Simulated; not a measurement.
**How far is PAW off for BaSi2?**

```
CELL_PARAMETERS angstrom
4.08747 0.00000 0.00000
-2.04373 3.53985 0.00000
0.00000 0.00000 5.33000
ATOMIC_POSITIONS crystal
Ba 0.00000 0.00000 0.00000
Si 0.33333 0.66667 0.43200
Si 0.66667 0.33333 0.56800
```

Atoms are numbered in the order listed.

Conventional cell: a = 4.087 Å, b = 4.087 Å, c = 5.330 Å, α = 90.00°, β = 90.00°, γ = 120.00°. Around Ba (atom 1) lie 6 Si at 3.30 Å. Si (atom 2) has 3 Si at 2.47 Å as nearest neighbours.

The cell comes from COD entry 1527353, which wasn't checked; take it as a given geometry. The listed cell was then made from it by scaling, straining or moving an atom.

No spin–orbit coupling, which matters for the heavy atoms here.

All numbers are computed: DFT, LDA, PAW with the program's default frozen-core files, scalar-relativistic; DFT, LDA, all-electron PAW with datasets made for the crystal, scalar-relativistic; DFT, LDA, all-electron LAPW, scalar-relativistic.

For PAW: a Γ-centred 12×12×8 k mesh, Fermi–Dirac smearing of 0.08 eV, cutoff 420 eV, no spin polarisation; the PAW files were made with PBE, and the program remakes their frozen cores for this functional. The crystal-made all-electron datasets (AE datasets) take a cutoff of 220 eV at this cell. LAPW targets a basis error of 1 meV/atom. The runs share mesh, smearing and spin set-up. Plane-wave (PAW) pressures include the program's estimate of the Pulay term.

Stress and pressure are positive in compression.

The change that made this cell: equal xx and yy strain of +1 %.

| quantity | PAW | AE datasets | LAPW |
| --- | --- | --- | --- |
| pressure (GPa) | -3.63 | -3.64 | -3.63 |
| stress xx (GPa) | -3.78 | -3.79 | -3.78 |
| stress zz (GPa) | -3.32 | -3.33 | -3.33 |
| force on Si2, z (eV/Å) | 0.125 | 0.123 | 0.123 |

Time and hardware: 3 timed runs behind this (inputs of 3 atoms) took 10 to 41 s of wall time each, on one thread of Arm Neoverse V2. Launch command: `dft run input.yaml --threads 1 --pin off --max-ram 4096MiB --backend cpu --events-out ev --progress --plain --runs-dir out`. The hosts were shared, and the program was a development build.
